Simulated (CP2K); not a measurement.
The system is FeO (Wuestite).

```
Fe O
1.0
     3.06986    0.00000    0.00000
     1.56698    2.63981    0.00000
     1.56698    0.89210    2.48451
Fe O
1 1
Direct
  0.00000 0.00000 0.00000
  0.50000 0.50000 0.50000
```

```yaml
Program: CP2K 2026.2
Task: single point
Functional: PBE
Potentials_or_basis: POTENTIAL_UZH Fe GTH-PBE-q16, O GTH-PBE-q6; TZVP-MOLOPT-PBE-GTH basis
Density_cutoff: 8163 eV
k_mesh: 11 × 11 × 11
Occupations: fermi-dirac, width 0.05 eV
Spin: collinear spin, ferromagnetic start
Starting_moments: "[3.0, 0.0] μB"
```

On this cell: pressure -0.7 GPa; largest force under 0.003 eV/Å; net moment 4.00 μB per cell; site moments Fe +3.79; O +0.22 μB.

The same run follows on a disturbed copy (atoms moved at random, drawn with an rms of 0.05 Å):

```
Fe O
1.0
     3.06986    0.00000    0.00000
     1.56698    2.63981    0.00000
     1.56698    0.89210    2.48451
Fe O
1 1
Direct
  0.00349 0.00059 0.00193
  0.48174 0.51863 0.48149
```

Problem. What does the disturbed cell give?

Solution. The energy moves by +7.4 meV/atom; pressure 0.1 GPa; largest force 0.346 eV/Å; net moment 4.00 μB per cell; site moments Fe +3.78; O +0.22 μB.

Forces in eV/Å, atoms in the order of the input:
```
Fe  -0.271  0.096 -0.187
O    0.268 -0.105  0.192
```

Stress tensor (GPa, compression positive):
```
 0.06 -1.03  0.64
-1.03 -0.16 -0.71
 0.64 -0.71  0.27
```

Caveats: the basis of atomic orbitals isn't converged, which shifts pressures, moduli and gaps; a cell with one magnetic atom can't hold antiferromagnetic order, which such compounds often take.

Time and hardware: of two timed runs behind this (PBE single point; inputs of 2 atoms), the shorter needed 4.2 min of wall time and the longer 6.2 min, on one thread of Arm Neoverse V2. Launch command: `OMP_NUM_THREADS=1 cp2k.psmp -i feo_scf.inp -o feo_scf.out`. The hosts were shared with other jobs, which can slow a run.
